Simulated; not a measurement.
Yb5Al8Ge8 with kpoints.mp_grid.grid, hamiltonian.hubbard changed

Computed with a plane-wave PAW code (scalar-relativistic, PAW set soft_2): PBEsol, collinear spin, 420 eV cutoff, k-mesh 3×3×3. These are the settings of the reference run.

Cell:

```
cell
1.0
     4.1770    0.0000    6.7170
     4.1770    0.0000   -6.7170
    -4.1770    7.2347    0.0000
Yb Al Ge
5 8 8
Direct
  0.4923 0.4948 0.9881
  0.4854 0.4852 0.4996
  0.0066 0.0035 0.0111
  0.0134 0.0131 0.4996
  0.2494 0.7492 0.9996
  0.5086 0.8455 0.3549
  0.5060 0.8535 0.8223
  0.9778 0.3518 0.3307
  0.9678 0.3152 0.8226
  0.5311 0.1831 0.1767
  0.5210 0.1465 0.6684
  0.9927 0.6447 0.1768
  0.9903 0.6529 0.6444
  0.3028 0.0329 0.3367
  0.2962 0.0399 0.8322
  0.7705 0.5606 0.3321
  0.7913 0.5351 0.8323
  0.7075 0.9632 0.1668
  0.7283 0.9377 0.6671
  0.2027 0.4584 0.1670
  0.1960 0.4654 0.6625
```

The reference run of this cell is solved again as a single point with these keys changed:

| key | reference run | changed run |
| --- | --- | --- |
| kpoints.mp_grid.grid | [3, 3, 3] | [2, 2, 2] |
| hamiltonian.hubbard | not typed | {sites: [{species: Yb, l: f, u_eff: 4.0}], double_counting: fll} |

How does the changed run end?



```
            quantity  reference run  changed run
largest force (eV/Å)           0.00         0.25
gap on the mesh (eV)           0.00         0.00
```

The Hamiltonian isn't the same, so energies aren't compared. It took 21 iterations.

Caveats: the reference run: 4f shell without a U, which puts 4f levels too near the Fermi level; the reference run: net starting moment lost; the reference run: open f or d shells may hold a state above the lowest; a single point, atoms not relaxed again; a change of U can also leave the f or d shell in another state.

Run times: 4 timed runs behind this (inputs of 5 to 21 atoms) took 6.6 s to 6.3 min of wall time each, on 8 threads of Arm Neoverse V2. Of these: PBEsol single point (20 atoms), 6.6 s; PBEsol cell relaxation (5 atoms), 12 s; PBEsol relaxation (21 atoms), 6.3 min. Launch command: `dft run input.yaml --threads 8 --pin off --max-ram 14336MiB --backend cpu --events-out ev --progress --plain --runs-dir out`. This isn't a like-for-like benchmark. The hosts were shared, so the times are rough. The program was a development build.
